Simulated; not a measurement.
Na-23 NMR of the central transition in NaYF4

Cell: a Materials Project structure (computed, not necessarily an observed phase), taken as it stands.

Space group P-6 (No. 174); a = 5.9646, c = 6.9758 Å, γ = 120.00°.

| site | Wyckoff | site symmetry | x | y | z |
| --- | --- | --- | --- | --- | --- |
| Na1 | 2g | 3.. | 0.0000 | 0.0000 | 0.7850 |
| Na3 | 1c | -6.. | 0.3333 | 0.6667 | 0.0000 |
| Y4 | 2i | 3.. | 0.6667 | 0.3333 | 0.2461 |
| Y6 | 1d | -6.. | 0.3333 | 0.6667 | 0.5000 |
| F7 | 3k | m.. | 0.9112 | 0.3017 | 0.5000 |
| F8 | 3j | m.. | 0.8942 | 0.2754 | 0.0000 |
| F11 | 6l | 1 | 0.0753 | 0.6766 | 0.2627 |

One atom of each set is listed.

All values are calculated (DFT, r2SCAN, plane waves and PAW, scalar-relativistic, 500 eV cutoff, Γ-centred 4×4×3 k-points, Fermi–Dirac smearing 0.02 eV), not measured.

Na-23 has I = 3/2 and Q = 104.0 mb (Pyykkö 2018); at 28.2 T its Larmor frequency is ν₀ = 317.8 MHz. Only the quadrupole interaction is simulated: positions count from each site's isotropic chemical shift, and J coupling is left out, as are shift anisotropy and dipolar coupling, which fast spinning averages.

Problem. What does the Na-23 spectrum (fast magic-angle spinning) show for each site?

Solution. 

| site | first shell | C_Q (MHz) | η | P_Q (MHz) | δ_QIS (ppm) | breadth (kHz) |
| --- | --- | --- | --- | --- | --- | --- |
| Na1 | 6 F at 2.21–2.53 Å; also 3 F at 2.90 Å | 4.25 | 0.00 | 4.25 | -4.47 | 3.05 |
| Na3 | 9 F at 2.41–2.49 Å | -0.899 | 0.00 | 0.899 | -0.200 | 0.136 |

δ_QIS = −(ν_Q²/30ν₀²)[I(I+1) − 3/4](1 + η²/3) × 10⁶ ppm with ν_Q = 3|C_Q|/[2I(2I−1)]; it falls as 1/B₀² in ppm, and the breadth as 1/B₀ in kHz.

An axis of threefold or higher order runs through Na1 and Na3, so V_zz lies along it and η is zero.

Timing: the run behind this (18 atoms in its input) took 40 s (wall time) on one thread of Intel Xeon Platinum 8488C (Sapphire Rapids). The command was `dft run input.yaml --threads 1 --pin off --max-ram 2560MiB --backend cpu --events-out ev --progress --plain --runs-dir out`. The host was shared with other jobs. The program was a development build.
